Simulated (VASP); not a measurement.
The system is TiH2.

```xyz
3
Lattice="-1.5965 1.5965 2.1335 1.5965 -1.5965 2.1335 1.5965 1.5965 -2.1335" Properties=species:S:1:pos:R:3 pbc="T T T"
Ti    0.0000    0.0000    0.0000
H     1.5965    0.0000    1.0668
H     0.0000    1.5965    1.0668
```

* Program: VASP 6.6.1
* Task: single point
* Functional: PBE
* Potentials or basis: VASP PAW PBE potentials, release 64 (Ti_sv, H)
* Cutoff: 520 eV
* k mesh: 12 × 12 × 12
* Occupations: fermi-dirac, width 0.05 eV
* Spin: no spin polarisation

On this cell: pressure -1.0 GPa; largest force under 0.003 eV/Å; band gap on the k mesh none (metal or under the smearing width).

The same run follows on a disturbed copy (atoms moved at random, drawn with an rms of 0.05 Å):

```
Ti H
1.0
    -1.59650    1.59650    2.13350
     1.59650   -1.59650    2.13350
     1.59650    1.59650   -2.13350
Ti H
1 2
Direct
  0.00394 0.00030 0.98696
  0.26532 0.75788 0.50513
  0.75114 0.25632 0.50780
```

Q: What changes?

A: The energy (extrapolated to zero smearing) moves by +4.3 meV/atom; pressure -0.9 GPa; largest force 0.384 eV/Å; band gap on the k mesh none (metal or under the smearing width).

Forces on the atoms (eV/Å):
```
Ti   0.264  0.238 -0.144
H   -0.075 -0.161 -0.052
H   -0.190 -0.077  0.196
```

Stress tensor (GPa, compression positive):
```
-1.79 -0.02  0.48
-0.02  0.24  0.35
 0.48  0.35 -1.02
```

Timing: of two timed runs behind this (PBE single point; inputs of 3 atoms), the shorter needed 23 s of wall time and the longer 2 min, on one MPI rank of Intel Xeon Platinum 8488C (Sapphire Rapids). Launch command: `mpirun -np 1 vasp_std > vasp.out`. The hosts were shared with other jobs.
